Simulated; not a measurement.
The system is MnPt.

```
Pt Mn
1.0
     2.83000    0.00000    0.00000
     0.00000    2.83000    0.00000
     0.00000    0.00000    3.66000
Pt Mn
1 1
Direct
  0.50000 0.50000 0.50000
  0.00000 0.00000 0.00000
```

Base run:

| Item | Value |
| --- | --- |
| Program | unnamed code |
| Functional | PBEsol |
| Potentials or basis | all-electron LAPW, scalar-relativistic |
| Cutoff | 266 eV (chosen from the basis error) |
| Basis error allowed | 0.001 eV/atom |
| k mesh | 9 × 9 × 7 |
| Occupations | gaussian, width 0.05 eV |
| Spin | collinear spin, ferromagnetic start |
| Starting moments | [0.0, 4.0] μB |

Its results: band gap on the k mesh none (metal or under the smearing width); pressure -4.2 GPa; net moment 4.13 μB per cell; site moments Pt +0.35; Mn +3.75 μB.

**Question.** The run is repeated on the same cell with these changes: functional from PBEsol to PBE. What comes out?

**Answer.** Band gap on the k mesh none (metal or under the smearing width); pressure 4.4 GPa; net moment 4.16 μB per cell; site moments Pt +0.35; Mn +3.79 μB.

PBE binds less tightly than PBEsol, so the same cell stands under more pressure.

Wall time of the runs with 2 atoms in the input: PBEsol single point, 32 s; PBE single point, 32 s. They ran on 2 threads of Arm Neoverse V1. The times give a sense of scale, and aren't a controlled comparison. The hosts were shared, and the program was a development build.
